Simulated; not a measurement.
Task: a Berry-phase polarisation of CsH, space group Pm-3m, with the program's Python interface. Give the script and its output. Level of theory (first run): PBEsol, PAW, cutoff 435 eV, 6×6×6 k-points, fixed occupations.

Input file `csh.extxyz`:
```text
2
Lattice="3.81840854 0.0 0.0 0.0 3.81840854 0.0 0.0 0.0 3.81840854" Properties=species:S:1:pos:R:3 pbc="T T T"
Cs    0.00000000    0.00000000    0.00000000
H     1.90920427    1.90920427    1.90920427
```

`csh_berry.py`:
```python
'''Change of polarisation in CsH when one atom moves.'''

import logging
import sys
import warnings

import dft as az
import numpy as np

logging.basicConfig(stream=sys.stdout, format='%(levelname)s %(message)s')
log = logging.getLogger('calc')
log.setLevel(logging.INFO)

warnings.simplefilter('ignore', az.DeckWarning)

cell = az.Crystal.from_extxyz('csh.extxyz')

def polarisation(structure):
    return (
        structure.calculation()
        .kpoints(6)
        .basis(16 * az.Ha)
        .pseudopotentials('paw')
        .functional('pbesol')
        .occupations('fixed')
        .polarization()
        .run()
        .polarization()
    )


vectors = np.array(cell.lattice.vectors)
shifted = cell.move(1, to=np.array(cell.sites[1].position) + 0.02 * np.linalg.inv(vectors)[0])
before, after = polarisation(cell), polarisation(shifted)
for label, p in (('as typed', before), ('shifted', after)):
    print(label, 'reduced polarisation:', [round(axis.reduced, 4) for axis in p.axes], 'modulo', p.modulus)
# take the change on the nearest branch, then turn it into a dipole per cell
change = np.array([b.reduced - a.reduced for a, b in zip(before.axes, after.axes)])
change -= before.modulus * np.round(change / before.modulus)
dipole = change @ vectors
print('dipole change (e A):', np.round(dipole, 4) + 0.0)
print('column of the Born charge of', cell.sites[1].symbol, 'for a shift along x:', np.round(dipole / 0.02, 2) + 0.0)
```

Running `python csh_berry.py` prints:
```text
as typed reduced polarisation: [-0.5, -0.5, -0.5] modulo 1
shifted reduced polarisation: [1.4939, 1.5, -0.5] modulo 1
dipole change (e A): [-0.0233  0.      0.    ]
column of the Born charge of H for a shift along x: [-1.16  0.    0.  ]
```

This cell is a computed structure, which may not be the phase found in nature. Polarisation is defined up to a quantum, so only the change along a continuous path has meaning. It ran for 8 s on 1 thread of Arm Neoverse V1, on a shared host, peak memory 0.39 GiB.
